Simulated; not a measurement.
# PbI2 (P6_3mc): a single-point run

Wanted: a converged single-point run for PbI2 (P6_3mc), and a check of what comes out. The structure is shown as the input types it.

Computed with an electronic-structure code (DFT PBE, scalar-relativistic, plane waves, PAW, unless a step's input says otherwise).

1 further run of the same task is left out (it didn't finish). Runs told in other sessions of the task aren't counted.

## Step 1: The starting structure

The structure is hexagonal, space group P6_3mc (No. 186). Conventional cell: a = 4.674 Å, b = 4.674 Å, c = 15.714 Å, α = 90.00°, β = 90.00°, γ = 120.00°. Pb (site symmetry 3m) is surrounded by 6 I at 3.28 Å. I (site symmetry 3m) has 3 Pb at 3.28 Å in its first shell of neighbours.

As a file:

```cif
data_structure
_symmetry_space_group_name_H-M 'P6_3mc'
_symmetry_Int_Tables_number 186
_cell_length_a 4.6739
_cell_length_b 4.6739
_cell_length_c 15.7136
_cell_angle_alpha 90.000
_cell_angle_beta 90.000
_cell_angle_gamma 120.000
_cell_volume 297.27
loop_
_atom_site_label
_atom_site_type_symbol
_atom_site_symmetry_multiplicity
_atom_site_Wyckoff_symbol
_atom_site_fract_x
_atom_site_fract_y
_atom_site_fract_z
_atom_site_occupancy
Pb1 Pb 2 b 0.33333 0.66667 0.00000 1
I1 I 2 b 0.33333 0.66667 0.38166 1
I2 I 2 a 0.00000 0.00000 0.61833 1
```

## Step 2: Input and run

Input file input.yaml:

```yaml
crystal:
  lattice:
    - [4.673854427497, 2.886744617965e-11, 0.0]
    - [-2.336927213773, 4.047676667788, 0.0]
    - [0.0, 0.0, 15.7136277675]
  atoms:
    - { symbol: Pb, position: [0.3333333333333, 0.6666666666667, 4.6229e-06] }
    - { symbol: Pb, position: [0.6666666666667, 0.3333333333333, 0.5000046229] }
    - { symbol: I, position: [0.3333333333333, 0.6666666666667, 0.3816648709] }
    - { symbol: I, position: [0.6666666666667, 0.3333333333333, 0.8816648709] }
    - { symbol: I, position: [0.0, 0.0, 0.6183305062] }
    - { symbol: I, position: [0.0, 0.0, 0.1183305062] }
basis:
  ecutwfc: "80 eV"
  ecutrho_ratio: 4
kpoints:
  mp_grid: { grid: [8, 8, 2] }
hamiltonian:
  xc: pbe
scf:
  occupations: { method: gaussian, width: 0.05 }
  max_iter: 80
output:
  forces: true
  stress: true
```

The run is started by

```bash
> dft run input.yaml --threads 4 --pin off --max-ram 7168MiB --backend cpu --events-out ev --progress --plain --runs-dir out
```

Q: Will this input give a usable result? If not, why, and what should change?

The program finished normally, with warnings (cutoff below recommended). It gives a pressure of -25 GPa and a largest force of 2.3 eV/Å, which is large.

Look at the input: basis.ecutwfc is 80 eV. The basis cutoff is far too low: the plane waves can't represent the orbitals near the cores. The potentials' recommended cutoff is 420 eV.

The test: set basis.ecutwfc to 420.

Of two timed runs behind this (inputs of 6 atoms), the shorter needed 1.2 s of wall time and the longer 50 s, on 4 threads of Intel Xeon Platinum 8488C (Sapphire Rapids). For example: PBE single point, 50 s. The hosts were shared, and the program was a development build.
